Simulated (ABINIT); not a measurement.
MgSe:

```
Se Mg
1.0
     0.00000    2.72550    2.72550
     2.72550    0.00000    2.72550
     2.72550    2.72550    0.00000
Se Mg
1 1
Direct
  0.50000 0.50000 0.50000
  0.00000 0.00000 0.00000
```

Base run:

| Quantity | Value |
| --- | --- |
| Program | ABINIT 10.8.3 (patched build) |
| Functional | PBE |
| Potentials or basis | SG15 NC PBE v1.2 |
| Cutoff | 871 eV |
| k mesh | 6 × 6 × 6 |
| Occupations | fixed |
| Spin | no spin polarisation |

Its results: band gap on the k mesh 1.79 eV, indirect (least direct gap 2.58 eV); pressure 1.9 GPa.

Problem. The run is repeated on the same cell with these changes: functional from PBE to PBE0. What comes out?

Solution. Band gap on the k mesh 3.30 eV, indirect (least direct gap 4.19 eV); pressure 0.7 GPa.

PBE0 gives the wider gap, since exact exchange removes part of the self-interaction.

Caveats: the potentials were made for another functional, which shifts forces and pressure (some runs).

A k mesh can miss the band edges.

Wall times with 2 atoms in the input: PBE single point, 2 s; PBE0 single point, 21 min. They ran on 8 MPI ranks of Arm Neoverse V2. Launch command: `mpirun --bind-to none -np 8 abinit run.abi > log 2>&1`. This isn't a like-for-like benchmark. The hosts were shared, so the times are rough.
